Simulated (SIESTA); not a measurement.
CaC2:

```xyz
3
Lattice="-1.9343 1.9343 3.2021 1.9343 -1.9343 3.2021 1.9343 1.9343 -3.2021" Properties=species:S:1:pos:R:3 pbc="T T T"
Ca    0.0000    0.0000    0.0000
C     0.0000    0.0000    2.5752
C     0.0000    0.0000    3.8290
```

The cell comes from a database or a generator and needn't be the stable form of this composition.

- Program: SIESTA 5.4.2
- Task: relaxation of cell and atoms
- Functional: PBE
- Dispersion: D4
- Potentials or basis: PseudoDojo 0.4 standard (PBE files)
- Basis: DZP (energy shift 0.003 Ry; two zetas on semicore shells; d shell added on Ca)
- Grid cutoff: 800 Ry
- Energy shift: 0.003 Ry
- k mesh: 7 × 7 × 7
- Occupations: fermi-dirac, width 0.05 eV
- Spin: no spin polarisation

At the start: pressure 3.0 GPa; volume 15.97 Å³/atom.

Task: How do energy, volume and symmetry change on relaxing?

Result: Over 12 steps the energy falls by 20.3 meV/atom and the volume is 15.70 Å³/atom (-1.7 %); space group I4/mmm (No. 139, to 0.05 Å).

The path:
```tsv
step	energy change (eV)	largest force (eV/Å)	pressure (GPa)	volume (Å³)
1	0.0000	3.1938	2.97	47.92
2	0.0617	3.7258	-5.94	48.13
3	-0.0568	0.4886	-1.55	47.94
4	-0.0588	0.1164	-0.69	47.85
5	-0.0592	0.0491	-0.71	47.80
6	-0.0604	0.1188	-0.45	47.42
7	-0.0607	0.0831	-0.16	47.22
8	-0.0608	0.0186	0.01	47.14
9	-0.0608	0.0083	0.05	47.13
10	-0.0609	0.0376	0.08	47.11
11	-0.0609	0.0366	0.06	47.11
12	-0.0609	0.0139	0.02	47.11
```

Final structure:
```
Ca C
1.0
    -1.91927    1.91929    3.19711
     1.91929   -1.91927    3.19711
     1.91925    1.91925   -3.19710
Ca C
1 2
Direct
  0.00000 0.00000 0.00000
  0.39905 0.39905 0.00000
  0.60095 0.60095 0.00000
```

Caveat: the basis of atomic orbitals isn't converged, which shifts pressures, moduli and gaps.

The PBE+D4 cell relaxation behind this (3 atoms in its input) took 12 min of wall time on one thread of Arm Neoverse V1. The host was shared with other jobs, which can slow a run.
